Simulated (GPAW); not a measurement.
Runs of GPAW 26.7.0 on SiC (Moissanite 3C). It takes space group F-43m (No. 216, cubic). The conventional cell has a = 4.358 Å, b = 4.358 Å, c = 4.358 Å, α = 90.00°, β = 90.00°, γ = 90.00°. Around Si (site symmetry -43m) lie 4 C at 1.89 Å. C (site symmetry -43m) is surrounded by 4 Si at 1.89 Å. 

```tsv
task	level	potentials or basis	cell	k mesh	cutoff (eV)	smearing	optimizer	fmax	max steps	target pressure	convergence	gap on the mesh (eV)	pressure (GPa)
relaxation of cell and atoms	PBEsol	PAW data sets generated in the run's folder for this functional, pw	relaxed to 5 GPa	10 × 10 × 10	800	fermi-dirac 0.05 eV	BFGS	0.02 eV/Å	60	5 GPa	density=1e-05 forces=0.0001	(a)	5.0
relaxation of cell and atoms	PBEsol	PAW data sets generated in the run's folder for this functional, pw	relaxed	10 × 10 × 10	800	fermi-dirac 0.05 eV	BFGS	0.02 eV/Å	60	-	density=1e-05 forces=0.0001	1.24	0.0
relaxation of cell and atoms	PBEsol	PAW data sets generated in the run's folder for this functional, pw	relaxed to 30 GPa	10 × 10 × 10	800	fermi-dirac 0.05 eV	BFGS	0.02 eV/Å	60	30 GPa	density=1e-05 forces=0.0001	1.13	29.9
relaxation of cell and atoms	PBEsol	PAW data sets generated in the run's folder for this functional, pw	relaxed to 10 GPa	10 × 10 × 10	800	fermi-dirac 0.05 eV	BFGS	0.02 eV/Å	60	10 GPa	density=1e-05 forces=0.0001	1.20	10.2
```

Alike in all rows: no spin polarisation.

Problem. Estimate the missing entries.

Solution. (a) 1.22.

Caveats: the real-space grid changes only in steps as the cell moves.

A k mesh can miss the band edges.

Cost: 4 timed runs behind this (PBEsol cell relaxation; inputs of 2 atoms) took 20 to 23 s of wall time each, on one thread of Intel Xeon 6975P-C (Granite Rapids). The hosts were shared with other jobs.
